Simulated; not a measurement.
# ThB₆ in the CaB6-type structure

**What was measured.** A cell as deposited of cubic ThB6 (space group Pm-3m), temperature not stated, from the Crystallography Open Database (1996, doi:10.1016/0925-8388(95)01993-6), has a = 4.093 Å and 9.80 Å³/atom.

Computed with an electronic-structure code (plane waves, PAW, 420 eV cutoff): PBE, scalar-relativistic, no spin polarisation, 8×8×8 k-mesh, Gaussian smearing of 0.05 eV. The datasets are the program's generated set soft_2.

```yaml
crystal:
  lattice:
    - [4.10920, 0.00000, 0.00000]
    - [0.00000, 4.10920, 0.00000]
    - [0.00000, 0.00000, 4.10920]
  atoms:
    - { symbol: Th, position: [0.00000, 0.00000, 0.00000] }
    - { symbol: B, position: [0.19745, 0.50000, 0.50000] }
    - { symbol: B, position: [0.80255, 0.50000, 0.50000] }
    - { symbol: B, position: [0.50000, 0.50000, 0.19745] }
    - { symbol: B, position: [0.50000, 0.50000, 0.80255] }
    - { symbol: B, position: [0.50000, 0.19745, 0.50000] }
    - { symbol: B, position: [0.50000, 0.80255, 0.50000] }
```

The start was a prototype's sites filled with these elements; the Crystallography Open Database holds the compound in this structure.

The cell above was scaled in volume, and the atoms were relaxed at each volume within its symmetry. Energies are counted from the cell above.

The cell is relaxed to zero pressure at this level.

| V (Å³/atom) | ΔE (meV/atom) | P from the stress (GPa) |
| --- | --- | --- |
| 9.367 | 20.17 | 12.39 |
| 9.516 | 10.40 | 8.68 |
| 9.714 | 2.52 | 4.14 |
| 9.912 | 0.00 | 0.00 |
| 10.111 | 2.38 | -3.76 |
| 10.309 | 9.19 | -7.18 |
| 10.606 | 26.87 | -11.74 |
| 10.904 | 52.46 | -15.70 |

Do the energies and the pressures agree? Compare −ΔE/ΔV between neighbouring points (1 meV/Å³ = 0.1602 GPa) with the mean of their pressures.

```json
{"interval (Å³/atom)": "9.37 to 9.52", "−ΔE/ΔV (GPa)": "10.5", "mean P (GPa)": "10.5"}
{"interval (Å³/atom)": "9.52 to 9.71", "−ΔE/ΔV (GPa)": "6.4", "mean P (GPa)": "6.4"}
{"interval (Å³/atom)": "9.71 to 9.91", "−ΔE/ΔV (GPa)": "2.0", "mean P (GPa)": "2.1"}
{"interval (Å³/atom)": "9.91 to 10.11", "−ΔE/ΔV (GPa)": "-1.9", "mean P (GPa)": "-1.9"}
{"interval (Å³/atom)": "10.11 to 10.31", "−ΔE/ΔV (GPa)": "-5.5", "mean P (GPa)": "-5.5"}
{"interval (Å³/atom)": "10.31 to 10.61", "−ΔE/ΔV (GPa)": "-9.5", "mean P (GPa)": "-9.5"}
{"interval (Å³/atom)": "10.61 to 10.90", "−ΔE/ΔV (GPa)": "-13.8", "mean P (GPa)": "-13.7"}
```
They differ by 0.06 GPa at most.

What do the two routes give for V0, B0 and B0′?

A third-order Birch–Murnaghan fit of the energies: V0 = 9.91 Å³/atom, B0 = 197 GPa, B0′ = 3.8. A polynomial of P in ln V, with B = −dP/d ln V at P = 0: V0 = 9.91 Å³/atom, B0 = 197 GPa, B0′ = 3.7.

B0·V0 = 197.2 GPa × 9.91 Å³ = 12.20 eV/atom sets the scale: near the minimum ΔE ≈ ½ B0 V0 x², with x = V/V0 − 1, and a pressure of 2.0 GPa squeezes the volume by about 1 %. At the ends of the curve: x = −5.5 % predicts 18.4 meV/atom and the run gives 20.2; x = +10.0 % predicts 61.0 meV/atom and the run gives 52.5. The curve is steeper than the parabola on the compressed side and flatter on the expanded side: the bulk modulus rises with pressure.

**Comparison.** The computed cell (4.109 Å, 9.91 Å³/atom) differs from the database's by +1.2 % in volume, about +0.4 % in length. PBE usually overestimates volumes by a few per cent.

These numbers lack spin–orbit coupling. The run is a metal.

Wall-clock times with 7 atoms in the input, where recorded: PBE relaxation (7 runs), 2.8 to 3.8 s each; PBE single point, 16 s. They ran on 4 threads of Arm Neoverse V1. Launch command: `dft run input.yaml --threads 4 --pin off --max-ram 8192MiB --backend cpu --events-out ev --progress --plain --runs-dir out`. Each time covers all that its run computed. The hosts were shared with other jobs. The program was a development build.
